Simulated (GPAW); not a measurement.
Crystal: Cd.

```xyz
1
Lattice="-1.7843 1.7843 1.7843 1.7843 -1.7843 1.7843 1.7843 1.7843 -1.7843" Properties=species:S:1:pos:R:3 pbc="T T T"
Cd    0.0000    0.0000    0.0000
```

This isn't the form of Cd at room conditions, which is hcp.

| Quantity | Value |
| --- | --- |
| Program | GPAW 26.7.0 |
| Task | relaxation of cell and atoms |
| Functional | PBEsol |
| Dispersion | D4 |
| Potentials or basis | PAW data sets generated in the run's folder for this functional |
| Cutoff | 600 eV |
| Basis | pw |
| k mesh | 10 × 10 × 10 |
| Occupations | methfessel-paxton, width 0.1 eV |
| Spin | no spin polarisation |

At the start: pressure -4.9 GPa; volume 22.72 Å³/atom.

Task: How do energy, volume and symmetry change on relaxing?

Result: Over 5 steps the energy falls by 41.3 meV/atom and the volume is 20.44 Å³/atom (-10.0 %); space group Im-3m (No. 229, to 0.05 Å).

The path:
```tsv
step	energy change (eV)	largest force (eV/Å)	pressure (GPa)	volume (Å³)
1	0.0000	0.0000	-4.85	22.72
2	-0.0186	0.0000	-4.05	22.06
3	-0.0301	0.0000	3.77	19.45
4	-0.0410	0.0000	-0.51	20.59
5	-0.0413	0.0000	-0.04	20.44
```

Final structure:
```cif
data_structure
_symmetry_space_group_name_H-M 'P 1'
_symmetry_Int_Tables_number 1
_cell_length_a 2.9835
_cell_length_b 2.9835
_cell_length_c 2.9835
_cell_angle_alpha 109.471
_cell_angle_beta 109.471
_cell_angle_gamma 109.471
_cell_volume 20.44
loop_
_atom_site_label
_atom_site_type_symbol
_atom_site_fract_x
_atom_site_fract_y
_atom_site_fract_z
_atom_site_occupancy
Cd1 Cd 0.00000 0.00000 0.00000 1
```

Caveat: the real-space grid changes only in steps as the cell moves; this smearing can pin the Fermi level at a band edge; pairwise dispersion overbinds metals, which lowers pressure and volume.

Cost: the PBEsol+D4 cell relaxation behind this needed 29 s of wall time on one thread of AMD EPYC 9R14 (Zen 4). The host was shared with other jobs, which can slow a run.
